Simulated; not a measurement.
Input and command of a calculation (plane waves; scalar-relativistic PAW potentials unless the input names others):

```yaml
crystal:
  lattice:
    - [2.5043488457, 0.0, 0.0]
    - [-1.2521744229, 2.1688297203, 0.0]
    - [0.0, 0.0, 7.0190956742]
  atoms:
    - { symbol: B, position: [0.3500346069, 0.6788928475, 0.25] }
    - { symbol: B, position: [0.6833679402, 0.3455595141, 0.75] }
    - { symbol: "N", position: [0.3333333333, 0.6666666667, 0.75] }
    - { symbol: "N", position: [0.6666666667, 0.3333333333, 0.25] }
basis:
  ecutwfc: 420
kpoints:
  mp_grid: { grid: [12, 12, 4] }
hamiltonian:
  xc: pbesol
  hubbard: { sites: [{ species: "N", l: p, u_eff: 20.0 }] }
scf:
  occupations: { method: gaussian, width: 0.05 }
  max_iter: 100
output:
  forces: true
  eigenvalues: true
  stress: true
```

```bash
dft run input.yaml --threads 1 --pin off --max-ram 2560MiB --backend cpu --events-out ev --progress --plain --runs-dir out
```

Abridged log:
```
B: projections on atomic orbitals take those of the free atom [He] 2s2 2p1, of charge +0.00 (hamiltonian.pseudopotentials.projection_atoms); the dataset's partial waves leave at most 3.0e-9 of an orbital's norm unspanned inside its sphere
N: projections on atomic orbitals take those of the free atom [He] 2s2 2p3, of charge +0.00 (hamiltonian.pseudopotentials.projection_atoms); the dataset's partial waves leave at most 9.3e-9 of an orbital's norm unspanned inside its sphere
Pseudopotentials: kind: paw
Pseudopotential: B, paw, valence charge 3, recommended cutoff 420 eV (normal)
Pseudopotential: N, paw, valence charge 5, recommended cutoff 420 eV (normal)
Functional definition: PBEsol
Crystal: 4 atoms, lattice volume = 38.124 Å³
Basis set: ecut = 420 eV, 761 PW (Γ), exchange–correlation on 36×36×96 points (8 copies of the dense FFT grid, shifted against one another)
Bands: 12, of which v1, the nominal top of the filled ones, is band 8 counted from 1 (7 counted from 0)
Symmetry: 2 space group operations
Space group: Pm (ITA 6), of the structure as read, at distance tolerance 3.4e-5 Å
k-points: 222 of 576 (time reversal used)
Initial density: superposition of atomic densities (chi_scale 0.1, normalization cell, long waves of neutral atoms under a Hubbard term (reshape's long-wave potential 0.01 eV rms, cloud 1.55 Å wide))
Initial wavefunctions: pseudopotential atomic-orbital guess
Functional: x = pbesol(κ = 0.804, μ = 0.12345679), c = pbesol(β = 0.046)
SCF iter   1: F=—  HF=-1040.137787 eV  |F-HF|=—  |Δ(HF+E_count)|=         —  Δρ=1.38e-1  dr2=7.27e0  ethr=3.10e-3  ⟨swp⟩=6.3  Hψ=16048  notcnv=0
SCF iter   2: F=—  HF=-1042.143014 eV  |F-HF|=—  |Δ(HF+E_count)|=    2.01e0  Δρ=4.51e-2  dr2=4.95e-1  ethr=3.10e-3  ⟨swp⟩=3.0  Hψ=7948  notcnv=0
SCF iter   3: F=—  HF=-1043.916187 eV  |F-HF|=—  |Δ(HF+E_count)|=    1.77e0  Δρ=3.11e-2  dr2=3.49e-1  ethr=3.09e-3  ⟨swp⟩=2.3  Hψ=6560  notcnv=0
SCF iter   4: F=—  HF=-1044.066003 eV  |F-HF|=—  |Δ(HF+E_count)|=   1.50e-1  Δρ=4.40e-3  dr2=3.36e-3  ethr=2.18e-3  ⟨swp⟩=2.4  Hψ=6618  notcnv=0
SCF iter   5: F=—  HF=-1044.071054 eV  |F-HF|=—  |Δ(HF+E_count)|=   5.05e-3  Δρ=1.59e-3  dr2=3.02e-4  ethr=2.10e-5  ⟨swp⟩=2.2  Hψ=5307  notcnv=0
SCF iter   6: F=—  HF=-1044.072155 eV  |F-HF|=—  |Δ(HF+E_count)|=   1.10e-3  Δρ=1.89e-4  dr2=7.14e-6  ethr=1.89e-6  ⟨swp⟩=2.0  Hψ=4829  notcnv=0
SCF iter   7: F=—  HF=-1044.072154 eV  |F-HF|=—  |Δ(HF+E_count)|=   6.33e-7  Δρ=3.53e-5  dr2=3.42e-7  ethr=4.46e-8  ⟨swp⟩=2.2  Hψ=5194  notcnv=0
SCF iter   8: F=-1044.072154 eV  HF=-1044.072154 eV  |F-HF|=1.85e-8  |Δ(HF+E_count)|=   7.62e-8  Δρ=1.01e-5  dr2=2.92e-8  ethr=6.25e-10  ⟨swp⟩=5.7  Hψ=14812  notcnv=0
SCF 1 converged in 8 iterations: F = -1044.072154 eV  dr2 = 2.92e-8
SCF converged after 8 iterations
Free energy (F): -1044.072154 eV
Harris-Foulkes:  -1044.072154 eV  (|F-HF|=1.85e-8)
Internal energy: -1044.072154 eV  (E = F + TS)
E sigma→0 (E₀):  -1044.072154 eV
Fermi energy:    4.405545 eV
--- Forces (eV/Å), atoms counted from 1 ---
  atom   1  B     -0.96082346    -1.06673894     0.00000000
  atom   2  B     -1.17285200    -1.06693064     0.00000000
  atom   3  N      1.17286699     1.06687451     0.00000000
  atom   4  N      0.96071093     1.06669866     0.00000000
--- Stress (GPa, compression-positive) ---
       -7.225478       0.287511       0.000000
        0.287544      -7.228249       0.000000
        0.000000       0.000000       1.111553
  P = ⅓ Tr σ = -4.4474 GPa (-44.474 kbar)
Occupation matrices written to <dir>
```

Question: What is wrong with this input?

Answer: The fault is an enormous or negative U (hamiltonian.hubbard: not typed → {"sites": [{"species": "N", "l": "p", "u_eff": 20.0}]}, the first being the value of the sound run). Setting it back cures it. The run converged all the same, with an energy at zero smearing 5.9 eV/atom above the reference's (the Hamiltonian itself differs), pressure -4.45 GPa, largest force 1.586 eV/Å, gap on the mesh 7.20 eV, so convergence alone doesn't show that an input is right. A reference run from the same start on usual settings converged with pressure 0.52 GPa, largest force 1.628 eV/Å, gap on the mesh 4.23 eV.

It took 13 s on 1 thread of AMD EPYC 7R43 64-Core Processor (Zen 3), with other jobs on the host, peak memory 0.46 GiB.